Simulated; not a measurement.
System: PbF$_{4}$ (parent space group No. 139, strained and rattled), 5 atoms in the cell.

```yaml
crystal:
  lattice:
    - [4.21857, -0.03017, 0.03188]
    - [-0.03017, 4.20799, 0.00923]
    - [-2.06406, -2.08019, 4.06074]
  atoms:
    - { symbol: F, position: [0.62079, 0.35779, 0.94510] }
    - { symbol: F, position: [0.11983, 0.90225, 0.95606] }
    - { symbol: F, position: [0.37320, 0.62040, 0.45463] }
    - { symbol: F, position: [0.86014, 0.14349, 0.45142] }
    - { symbol: Pb, position: [0.36934, 0.10496, 0.44241] }
```
Lattice in Å, positions in fractions of it.

Method: PBE, plane waves, PAW datasets (generated soft set 1).

Cutoff 420 eV; k-mesh 3×3×3 Γ-centred; Fermi–Dirac smearing of 0.15 eV; no spin polarisation; no spin–orbit coupling.

As given, the pressure is 6.14 GPa.

```
atom  Fx (eV/Å)  Fy (eV/Å)  Fz (eV/Å)
  F1     -0.111      0.154     -0.790
  F2     -0.014     -0.205     -0.087
  F3     -0.056     -0.406      0.022
  F4      1.039     -0.012      0.030
 Pb5     -0.859      0.469      0.826
```

(1) The cell is scaled to 98 % of its volume at fixed fractional coordinates. What happens?

Answers

(1) The pressure goes up by 2.46 GPa to 8.60 GPa, a clamped-ion bulk modulus of about 122 GPa at this volume, and the free energy changes by +13.3 meV/atom.

```tsv
atom	Fx (eV/Å)	Fy (eV/Å)	Fz (eV/Å)
F1	-0.112	0.165	-0.573
F2	-0.019	-0.192	-0.369
F3	-0.058	-0.468	0.030
F4	1.139	0.008	0.037
Pb5	-0.950	0.487	0.875
```

The stress includes the program's correction for the finite plane-wave basis.

The k-mesh is modest, so these values aren't fully converged in k. Spin–orbit coupling is left out, which matters for 6p elements such as Tl, Pb and Bi.
